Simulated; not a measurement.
Crystal: MoN2.

```
Mo N
1.0
     5.36471   -1.86900    0.00000
     5.36471    1.86900    0.00000
    -1.58576    0.00000    3.87321
Mo N
2 4
Direct
  0.61685 0.61685 0.30784
  0.38315 0.38315 0.69216
  0.58500 0.58500 0.84491
  0.41501 0.41501 0.15509
  0.83340 0.83340 0.55653
  0.16659 0.16659 0.44347
```

The cell comes from a database or a generator and needn't be the stable form of this composition.

Below is the output of the program for this cell. Logs are shortened: lines on timing, memory, paths and dates and some standing lists are left out, and cuts for length are marked.

```text
Warning: RAYON_NUM_THREADS=2 ignored (pool sized by the plan → 2); use --threads N
Engine: dft, x86_64-unknown-linux-gnu
Pseudopotentials: kind: paw
Pseudopotential: Mo, paw, valence charge 14, recommended cutoff 500 eV (meta_gga), Mo.paw
Pseudopotential: N, paw, valence charge 5, recommended cutoff 500 eV (meta_gga), N.paw
Functional definition: r2SCAN
  parameter k0 = 0.174
  parameter k1 = 0.065
  parameter a1 = 4.9479
  exchange = r2scan_x(k0 = k0, k1 = k1, a1 = a1)
  correlation = r2scan_c
Crystal: 6 atoms, lattice volume = 77.671 Å³
Basis set: ecut = 500 eV, 1987 PW (Γ), exchange–correlation on 180×180×128 points (64 copies of the dense FFT grid, shifted against one another)
Bands: 30, of which v1, the nominal top of the filled ones, is band 24 counted from 1 (23 counted from 0)
Symmetry: 4 space group operations
Space group: C2/m (ITA 12), of the structure as read, at distance tolerance 4.3e-5 Å
k-points: 129 of 448
Non-local potential: Mo, projectors of the file, l = 0: 3, l = 1: 2, l = 2: 2, l = 3: 1
Non-local potential: N, projectors of the file, l = 0: 2, l = 1: 2, l = 2: 1
PAW form: soft (Blöchl's): semilocal exchange-correlation on the pseudo side does not see the compensation charge
PAW frozen core: Mo, regenerated for the run's functional (the file was generated under x = pbe(κ = 0.804, μ = 0.2195149727645171), c = pbe(β = 0.06672455060314922))
PAW frozen core: N, regenerated for the run's functional (the file was generated under x = pbe(κ = 0.804, μ = 0.2195149727645171), c = pbe(β = 0.06672455060314922))
PAW one-centre angular grid: Mo, 590 points (default); XC on 160 Gauss nodes
PAW one-centre angular grid: N, 302 points (default); XC on 160 Gauss nodes
[... 149 lines left out ...]
  E_xc         = -591.753747
  E_vxc        = -845.006038  (∫ρ·V_xc dr)
  E_paw        = -6945.859797  (= ΣΔE_a)
  E_vpaw       = -361.965721  (= ΣTr[D̂ρ^β])
  E_aug_tail   = 0.000083  (compensation charges beyond the density's cutoff)
  E_vtau       = 53.205839  (kinetic-family band-sum trace: ∫τ·v_τ [+ j·A + Jᵃ·Aᵃ] dr)
  E_ewald      = -3475.507982
  E_core_change = -0.560666  (= ΣΔE_core)
  E_smearing   = -0.007519  (= −TS)
  E_closure    = 0.000000  (closes the sum)
  Σ components = -11474.621675   (vs F -11474.621675, Δ=0.00e0)
--- Forces (eV/Å), atoms counted from 1 ---
  atom   1  Mo     0.00604780     0.00000000     0.00316310
  atom   2  Mo    -0.00604780    -0.00000000    -0.00316310
  atom   3  N     -0.00159406    -0.00000000     0.00022193
  atom   4  N      0.00159406     0.00000000    -0.00022193
  atom   5  N      0.00057334    -0.00000000     0.00040610
  atom   6  N     -0.00057334     0.00000000    -0.00040610
  max |Σ_I F_I| component: 5.42e-20 eV/Å
--- Stress (GPa, compression-positive) ---
       -0.002750       0.000000      -0.007088
        0.000000      -0.018840       0.000000
       -0.007087       0.000000       0.019543
  P = ⅓ Tr σ = -0.0007 GPa (-0.007 kbar)
--- Band table (eV; the first three rows and the last of 129) ---
  k-point 0: bands = ["-53.6042", "-53.5363", "-27.3848", "-26.9556", "-26.9008", "-26.8654", "-26.8380", "-26.7293", "-5.8073", "-4.5587", "-4.2075", "-3.8922", "4.0025", "4.9540", "5.4510", "6.0373", "6.7244", "7.1385", "7.6801", "8.2913", "8.6589", "9.1967", "9.2269", "9.8281", "9.9416", "12.0785", "12.6877", "13.4201", "14.6635", "14.6912"]
  k-point 1: bands = ["-53.6012", "-53.5392", "-27.3678", "-26.9706", "-26.8981", "-26.8766", "-26.8260", "-26.7465", "-5.6874", "-4.4609", "-4.1755", "-3.8794", "4.0540", "4.8167", "5.1371", "5.8070", "6.9091", "7.0973", "7.5819", "7.7997", "8.6314", "8.9999", "9.2791", "9.8255", "10.2625", "12.0784", "12.3781", "13.3139", "14.4455", "14.9060"]
  k-point 2: bands = ["-53.5931", "-53.5469", "-27.3252", "-26.9980", "-26.9017", "-26.8911", "-26.8098", "-26.7863", "-5.4105", "-4.2652", "-4.0778", "-3.8220", "4.0445", "4.5736", "4.7935", "5.5888", "6.0265", "6.9819", "7.2085", "7.5326", "8.5429", "8.9836", "9.2282", "9.6935", "10.9695", "11.5509", "13.0277", "13.3464", "14.1526", "15.1877"]
  k-point 128: bands = ["-53.5990", "-53.5405", "-27.3994", "-27.0355", "-26.8717", "-26.8446", "-26.8284", "-26.7462", "-5.1803", "-4.1431", "-3.9948", "-3.7394", "3.9609", "4.5056", "4.8297", "4.9957", "5.5272", "6.2800", "6.9696", "7.2441", "8.6025", "9.3341", "9.4185", "9.5781", "11.1234", "11.4724", "13.2946", "13.6887", "14.4473", "15.0669"]
--- Relaxed structure (10 steps of the walk, 10 accepted, 1 SCFs on fresh bases) ---
  F+E_penalty+E_count = -11474.62167481 eV   max|allowed force component| = 6.048e-3 eV/Å   (the final SCF, on the basis selected at the relaxed cell)
  cell:  # Å, volume = 75.0511 Å³
    - [5.235377530010429, -1.8713893092753544, 0.10224224837927745]
    - [5.235377530010429, 1.8713893092753544, 0.10224224837927745]
    - [-1.4737165618011454, 0.0, 3.801361866542399]
  atoms:
    - { symbol: Mo, position: [0.6195044344078745, 0.6195044344078745, 0.30205077398661156] }
    - { symbol: Mo, position: [0.3804955655921255, 0.3804955655921255, 0.6979492260133884] }
    - { symbol: N, position: [0.5826891394193483, 0.5826891394193483, 0.8322294551881191] }
    - { symbol: N, position: [0.4173108605806517, 0.4173108605806517, 0.16777054481188106] }
    - { symbol: N, position: [0.8282893579637299, 0.8282893579637299, 0.5990486970664] }
    - { symbol: N, position: [0.17171064203627018, 0.17171064203627018, 0.40095130293360026] }
```

Problem. Write the input and the command behind it.

Solution. Relaxation of cell and atoms with r2SCAN, no spin polarisation. The files as run (others can give the same):

input.yaml
```yaml
crystal:
  lattice:
    - [5.364707, -1.869004, 0.0]
    - [5.364707, 1.869004, 0.0]
    - [-1.585762, 0.0, 3.873205]
  atoms:
    - { symbol: Mo, position: [0.616846, 0.616846, 0.307843] }
    - { symbol: Mo, position: [0.383154, 0.383154, 0.692157] }
    - { symbol: "N", position: [0.584995, 0.584995, 0.844912] }
    - { symbol: "N", position: [0.415005, 0.415005, 0.155088] }
    - { symbol: "N", position: [0.833405, 0.833405, 0.55653] }
    - { symbol: "N", position: [0.166595, 0.166595, 0.44347] }
hamiltonian:
  xc: r2scan
  pseudopotentials: { kind: paw }
kpoints:
  mp_grid: { grid: [8, 8, 7] }
scf:
  occupations: { method: fermi_dirac, width: 0.05 }
output:
  forces: true
  stress: true
  eigenvalues: true
relax:
  f_tol: 0.01
  max_steps: 40
  cell: { stress_tol: 0.05 }
```

Potentials or basis: built-in PAW.
Launch:
```sh
$ dft run input.yaml --threads 2 --pin off --max-ram 5632MiB --backend cpu --events-out ev --progress --plain --runs-dir out
```

Caveat: the plane-wave basis is chosen anew once the cell has moved, so the energies of steps on either side of that aren't comparable; the PAW data sets come from PBE, with cores solved anew for the run's functional, which leaves a small shift of forces and pressure.

The r2SCAN cell relaxation behind this (6 atoms in its input) needed 3.5 min on 2 threads of Intel Xeon Platinum 8375C (Ice Lake), with a peak memory of 0.92 GiB. The host was shared, and the program was a development build.
